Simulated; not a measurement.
**TaNO and a variant**

Base: an entry of the Crystallography Open Database (COD) whose atoms were relaxed with PBE, the cell held.

```
CELL_PARAMETERS angstrom
4.99000 0.00000 0.00000
0.00000 5.05000 0.00000
-0.88509 0.00000 5.12412
ATOMIC_POSITIONS crystal
Ta 0.29376 0.04566 0.21589
Ta 0.70624 0.54566 0.28411
Ta 0.70624 0.95434 0.78411
Ta 0.29376 0.45434 0.71589
N 0.44285 0.75589 0.47979
N 0.55715 0.25589 0.02021
N 0.55715 0.24411 0.52021
N 0.44285 0.74411 0.97979
O 0.06210 0.32583 0.34671
O 0.93790 0.82583 0.15329
O 0.93790 0.67417 0.65329
O 0.06210 0.17417 0.84671
```

Atoms are numbered from 1 in the order listed; like atoms form one site, named after its first atom.

All values are calculated (DFT, PBE, plane waves and PAW (field gradients read without the response of the frozen cores, which leaves them typically 4 to 6 % off), scalar-relativistic, 420 eV cutoff, Γ-centred 4×4×4 k-points, Fermi–Dirac smearing 0.02 eV), not measured.

(1) Variant: atom 12 (O) moved by 0.10 Å along (0.052, 0.022, 0.082) Å. What happens to the gradients (10²¹ V/m²)?

## Answers

(1) 

| site | atoms | V_zz base | η base | V_zz variant | η variant |
| --- | --- | --- | --- | --- | --- |
| Ta1 | 1 | -12.07 | 0.77 | 14.86 | 0.27 |
| Ta2 | 2 | -12.07 | 0.77 | -12.09 | 0.74 |
| Ta3 | 3 | -12.07 | 0.77 | 12.54 | 0.76 |
| Ta4 | 4 | -12.07 | 0.77 | -11.82 | 0.48 |
| N5 | 5 | 1.15 | 0.48 | 1.09 | 0.59 |
| N6 | 6 | 1.15 | 0.48 | 1.18 | 0.63 |
| N7 | 7 | 1.15 | 0.48 | 1.18 | 0.38 |
| N8 | 8 | 1.15 | 0.48 | 1.15 | 0.66 |
| O9 | 9 | -3.04 | 0.88 | -2.94 | 0.94 |
| O10 | 10 | -3.04 | 0.88 | -3.04 | 0.81 |
| O11 | 11 | -3.04 | 0.88 | -2.90 | 0.95 |
| O12 | 12 | -3.04 | 0.88 | -2.91 | 0.75 |

The largest change of V_zz along a kept axis is on Ta4, from -12.07 to -11.82. The whole tensor moves most on Ta1, by 8.38 along its most changed direction. In per cent, |V_zz| changes by -2 to 0 on Ta, -5 to +3 on N, -5 to 0 on O (all sites that start above 0.5, bar those whose gradient vanishes or changes sign or whose main axis turns by over 40°). Where |V_zz| stays above 0.1 and the axes keep their order, η moves most on Ta4, from 0.77 to 0.48. On Ta3, Ta1 the largest principal value lies along another axis in the second run, so the two V_zz can't be compared directly. The number of symmetry-distinct sites goes from 3 to 12.

Without spin–orbit coupling the gradients at and beside Ta can be off by some per cent, at some sites by more.
For the variant: The atoms aren't relaxed after the move (largest force 1.6 eV/Å).

Run times: of two timed runs behind this (inputs of 12 atoms), the shorter needed 24 s of wall time and the longer 53 s, on one thread of Intel Xeon Platinum 8375C (Ice Lake). Launch command: `dft run input.yaml --threads 1 --pin off --max-ram 3072MiB --backend cpu --events-out ev --progress --plain --runs-dir out`. The hosts were shared, and the program was a development build.
